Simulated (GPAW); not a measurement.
# Cu3Pd (Pm-3m) in GPAW: equation of state with r2SCAN

Aim: the equation of state of Cu3Pd with r2SCAN.

Everything below comes from runs of GPAW 26.7.0. Logs are shortened: lines on timing, memory, paths and dates and some standing lists are left out, and cuts for length are marked. The log counts tension as positive stress, the text compression.

**1. Starting point**

The structure is cubic, space group Pm-3m (No. 221). Conventional cell: a = 3.690 Å, b = 3.690 Å, c = 3.690 Å, α = 90.00°, β = 90.00°, γ = 90.00°. Pd (site symmetry m-3m) has 12 Cu at 2.61 Å as nearest neighbours. Around Cu (site symmetry 4/mmm) lie 4 Pd at 2.61 Å and 8 Cu at 2.61 Å.

**2. Equation of state, r2SCAN**

The input, run.py:

```python
from ase import Atoms
from ase.eos import EquationOfState
from ase.io import Trajectory
from ase.units import GPa
from gpaw import GPAW, PW

atoms = Atoms(['Pd', 'Cu', 'Cu', 'Cu'],
              cell=[[3.69, 0.0, 0.0],
                    [0.0, 3.69, 0.0],
                    [0.0, 0.0, 3.69]],
              scaled_positions=[[0.0, 0.0, 0.0],
                                [0.5, 0.5, 0.0],
                                [0.5, 0.0, 0.5],
                                [0.0, 0.5, 0.5]],
              pbc=True)

traj = Trajectory('eos.traj', 'w')
volumes, energies = [], []
for x in [0.94, 0.96, 0.98, 1.0, 1.02, 1.04, 1.06]:
    a = atoms.copy()
    a.set_cell(atoms.cell * x**(1 / 3), scale_atoms=True)
    calc = GPAW(mode=PW(600),
                xc='MGGA_X_R2SCAN+MGGA_C_R2SCAN',
                kpts={'size': (7, 7, 7), 'gamma': True},
                occupations={'name': 'fermi-dirac', 'width': 0.05},
                nbands=45,
                convergence={'density': 1e-05, 'energy': 1e-05},
                maxiter=150,
                txt=f'eos-{x:.2f}.txt')
    a.calc = calc
    energies.append(a.get_potential_energy(force_consistent=True))
    volumes.append(a.get_volume())
    p = -a.get_stress()[:3].mean() / GPa
    calc.write(f'eos-{x:.2f}.gpw')
    traj.write(a)
    print(f'{x:.2f} {volumes[-1]:10.4f} A^3 {energies[-1]:14.6f} eV {p:9.3f} GPa', flush=True)

v0, e0, B = EquationOfState(volumes, energies, eos='birchmurnaghan').fit()
print(f'V0 = {v0:.4f} A^3, E0 = {e0:.6f} eV, B0 = {B / GPa:.2f} GPa')
```

Potentials or basis: GPAW PAW data sets (gpaw-data 1.2.1), pw.

Launch:

```sh
OMP_NUM_THREADS=1 python run.py
```

The program printed:

```text
__  _  _
 | _ |_)|_||  |
 |__||  | ||/\| - 26.7.0

Input parameters:
  mode=PW(ecut=600.0),
  convergence={'density': 1e-05, 'energy': 1e-05},
  kpts=MonkhorstPack(size=(7, 7, 7), gamma=True),
  maxiter=150,
  nbands=45,
  occupations=Occupations(name='fermi-dirac', width=0.05),
  xc=XC(name='MGGA_X_R2SCAN+MGGA_C_R2SCAN')

Diagonalizing LCAO Hamiltonian
Converting LCAO to pw mode
   .--------.
  /|        |
 * |        |
 |Cu        |
 | .--Cu----.
 |/    Cu  /
 Pd-------*

Atoms  # Å, Bohr magnetons
|   | symbol |        x |        y |        z |    initial magnetic moments |
|---|--------|----------|----------|----------|-----------------------------|
| 0 |     Pd | 0.000000 | 0.000000 | 0.000000 | ( 0.0000,  0.0000,  0.0000) |
| 1 |     Cu | 1.807336 | 1.807336 | 0.000000 | ( 0.0000,  0.0000,  0.0000) |
| 2 |     Cu | 1.807336 | 0.000000 | 1.807336 | ( 0.0000,  0.0000,  0.0000) |
| 3 |     Cu | 0.000000 | 1.807336 | 1.807336 | ( 0.0000,  0.0000,  0.0000) |

Unit cell  # Å
| periodic |        x |        y |        z |  lengths |    angles |
|----------|----------|----------|----------|----------|-----------|
|      yes | 3.614673 | 0.000000 | 0.000000 | 3.614673 | 90.000000 |
|      yes | 0.000000 | 3.614673 | 0.000000 | 3.614673 | 90.000000 |
|      yes | 0.000000 | 0.000000 | 3.614673 | 3.614673 | 90.000000 |

Number of symmetries: 48
Symmetry operations  # r_c * U_cc + t_c -> r_c
|    | kind |            matrix            |
|----|------|------------------------------|
|  0 |  E   |  1, 0, 0,  0, 1, 0,  0, 0, 1 |
|  1 |  σ   |  1, 0, 0,  0, 1, 0,  0, 0,-1 |
|  2 |  σ   |  1, 0, 0,  0, 0, 1,  0, 1, 0 |
|  3 |  C4  |  1, 0, 0,  0, 0, 1,  0,-1, 0 |
|  4 |  C4  |  1, 0, 0,  0, 0,-1,  0, 1, 0 |
|  5 |  σ   |  1, 0, 0,  0, 0,-1,  0,-1, 0 |
|  6 |  σ   |  1, 0, 0,  0,-1, 0,  0, 0, 1 |
|  7 |  C2  |  1, 0, 0,  0,-1, 0,  0, 0,-1 |
|  8 |  σ   |  0, 1, 0,  1, 0, 0,  0, 0, 1 |
|  9 |  C2  |  0, 1, 0,  1, 0, 0,  0, 0,-1 |
| 10 |  C3  |  0, 1, 0,  0, 0, 1,  1, 0, 0 |
| 11 |  S6  |  0, 1, 0,  0, 0, 1, -1, 0, 0 |
| 12 |  S6  |  0, 1, 0,  0, 0,-1,  1, 0, 0 |
| 13 |  C3  |  0, 1, 0,  0, 0,-1, -1, 0, 0 |
| 14 |  C4  |  0, 1, 0, -1, 0, 0,  0, 0, 1 |
| 15 |  S4  |  0, 1, 0, -1, 0, 0,  0, 0,-1 |
| 16 |  C3  |  0, 0, 1,  1, 0, 0,  0, 1, 0 |
| 17 |  S6  |  0, 0, 1,  1, 0, 0,  0,-1, 0 |
| 18 |  σ   |  0, 0, 1,  0, 1, 0,  1, 0, 0 |
| 19 |  C4  |  0, 0, 1,  0, 1, 0, -1, 0, 0 |
| 20 |  C2  |  0, 0, 1,  0,-1, 0,  1, 0, 0 |
| 21 |  S4  |  0, 0, 1,  0,-1, 0, -1, 0, 0 |
| 22 |  S6  |  0, 0, 1, -1, 0, 0,  0, 1, 0 |
| 23 |  C3  |  0, 0, 1, -1, 0, 0,  0,-1, 0 |
| 24 |  S6  |  0, 0,-1,  1, 0, 0,  0, 1, 0 |
| 25 |  C3  |  0, 0,-1,  1, 0, 0,  0,-1, 0 |
| 26 |  C4  |  0, 0,-1,  0, 1, 0,  1, 0, 0 |
| 27 |  σ   |  0, 0,-1,  0, 1, 0, -1, 0, 0 |
| 28 |  S4  |  0, 0,-1,  0,-1, 0,  1, 0, 0 |
| 29 |  C2  |  0, 0,-1,  0,-1, 0, -1, 0, 0 |
| 30 |  C3  |  0, 0,-1, -1, 0, 0,  0, 1, 0 |
| 31 |  S6  |  0, 0,-1, -1, 0, 0,  0,-1, 0 |
| 32 |  C4  |  0,-1, 0,  1, 0, 0,  0, 0, 1 |
| 33 |  S4  |  0,-1, 0,  1, 0, 0,  0, 0,-1 |
| 34 |  S6  |  0,-1, 0,  0, 0, 1,  1, 0, 0 |
| 35 |  C3  |  0,-1, 0,  0, 0, 1, -1, 0, 0 |
| 36 |  C3  |  0,-1, 0,  0, 0,-1,  1, 0, 0 |
| 37 |  S6  |  0,-1, 0,  0, 0,-1, -1, 0, 0 |
| 38 |  σ   |  0,-1, 0, -1, 0, 0,  0, 0, 1 |
| 39 |  C2  |  0,-1, 0, -1, 0, 0,  0, 0,-1 |
| 40 |  σ   | -1, 0, 0,  0, 1, 0,  0, 0, 1 |
| 41 |  C2  | -1, 0, 0,  0, 1, 0,  0, 0,-1 |
[... 70 lines left out ...]
    |   5s |  0.000 |      -3.315 |    1.228 |
    |   4p |  6.000 |     -51.209 |    1.360 |
    |   5p |  0.000 |      -0.314 |    1.360 |
    |   4d | 10.000 |      -4.047 |    1.228 |
    |    s |        |      23.896 |    1.228 |
    |    d |        |      23.165 |    1.228 |

    Using partial waves for Pd as LCAO basis

  Cu:
    name:    Copper
    Z:       29.0
    valence: 11
    core:    18
    charge:  0.0  # [|e|]
    compensation charges:
      type: gauss
      rc: 0.33  # [Å]
      lmax: 2
    cutoffs:
      filter: 2.06  # [Å]
      core: 2.43  # [Å]
    projectors
    | kind |    occ | energy [eV] | rcut [Å] |
    |------|--------|-------------|----------|
    |   4s |  1.000 |      -4.609 |    1.164 |
    |   4p |  0.000 |      -0.698 |    1.164 |
    |   3d | 10.000 |      -5.039 |    1.058 |
    |    s |        |      22.603 |    1.164 |
    |    p |        |      26.513 |    1.164 |
    |    d |        |      22.172 |    1.058 |

    Using partial waves for Cu as LCAO basis

Reference energy: -272291.846241  # eV

eigensolver:
  PPCG
  Converge bands: occupied
  niter=2

density mixing:
  MSR1-Mixer
  Pratt-step length: 0.05
  Maximum mixing coefficient: 0.75
  Old densities: 10
  SVD Regularization: 0.005
  Good broyden scale: 1.0
  Trust region scale: 1.0
  Backstep threshold: 4.0
  History deletion threshold: 6.0
  Fourier metric: weight=20.0, sigma=0.015

occupation numbers:
  Fermi-Dirac:
    width: 0.0500  # eV

poisson solver:
  ecut: 4800.0  # eV

xc functional:
  name: MGGA_X_R2SCAN+MGGA_C_R2SCAN with 2 nearest neighbor stencil

convergence criteria:
- Maximum integral of absolute [dens]ity change: 1e-05 electrons / valence electron
- Maximum [total energy] change in last 3 cyles: 1e-05 eV / valence electron
- Maximum integral of absolute [eigenst]ate change: 4e-08 eV^2 / valence electron
maximum number of iterations: 150

SCF iterations
|iter     | |      energy | eigst |  dens |
|---------|-|-------------|-------|-------|
|iter:   1| |  -53.218673 | +0.34 |       |
|iter:   2| |  -47.746600 | -1.22 | -0.97 |
|iter:   3| |  -46.794226 | -1.95 | -1.12 |
|iter:   4| |  -46.587042 | -2.12 | -1.40 |
|iter:   5| |  -46.586028 | -2.50 | -1.76 |
|iter:   6| |  -46.593544 | -2.86 | -2.19 |
|iter:   7| |  -46.593053 | -3.72 | -2.61 |
|iter:   8| |  -46.592554 | -5.14 | -2.81 |
|iter:   9| |  -46.592403 | -5.85 | -3.35 |
|iter:  10| |  -46.592334c| -6.02 | -3.48 |
|iter:  11| |  -46.592334c| -7.52c| -4.49 |
|iter:  12| |  -46.592334c| -7.90c| -4.73 |
|iter:  13| |  -46.592334c| -7.59c| -5.06c|

Converged in 13 steps
Energy contributions relative to reference atoms: (reference = -272291.846241)

Energy contributions:
  Kinetic:          10.480143
  Coulomb:         -16.303494
  Zero:             -0.071669
  External:          0.000000
  Xc:              -40.691908
  Entropy:          -0.010812
  Spinorbit:         0.000000
  ----------------------------
  Free energy:     -46.597740
  Extrapolated:    -46.592334

dipole moment: (-18.517891, -18.517891, -18.517891)  # |e|*Ang

Fermi level: 9.069
Eigenvalues  # (at kpt = [0.000, 0.000, 0.000])
| band index |      eig [eV] | occ [0-2] |
|------------|---------------|-----------|
|          0 |       -42.596 |     2.000 |
|        ... |               |           |
|         16 |         7.693 |     2.000 |
|         17 |         7.693 |     2.000 |
|         18 |         7.693 |     2.000 |
|         19 |         8.070 |     2.000 |
|         20 |         8.070 |     2.000 |
|         21 |         8.585 |     2.000 |
[... 8 lines left out ...]
|         30 |        22.264 |     0.000 |
|         31 |        22.264 |     0.000 |
|        ... |               |           |
|         44 |        36.254 |     0.000 |

No gap
No difference between direct/indirect transitions

Stress tensor  # eV/Ang^3
|         x |         y |         z |
|-----------|-----------|-----------|
| -0.071117 |  0.000000 |  0.000000 |
|  0.000000 | -0.071117 |  0.000000 |
|  0.000000 |  0.000000 | -0.071117 |

# Writing to eos-0.94.gpw (mode='')
```

Run time: 16 min. Hardware: 1 thread of Arm Neoverse V1, shared host; peak memory 1 GiB.

What came out:

```yaml
Equilibrium_volume: "12.53 Å³/atom (rough: see the caveat)"
Bulk_modulus: 166 GPa (rough)
```

Energy against volume, from the lowest point:
```csv
volume (Å³/atom),energy (meV/atom)
11.807,24.67
12.058,10.06
12.310,2.10
12.561,0.00
12.812,3.08
13.063,10.46
13.315,22.09
```

Caveat: with these Cu and Au data sets, volumes or pressures lay over 1.5 % or 2 GPa off other programs in two to four cells of ten; the PAW data sets were made with another functional, which shifts forces and pressure a little.
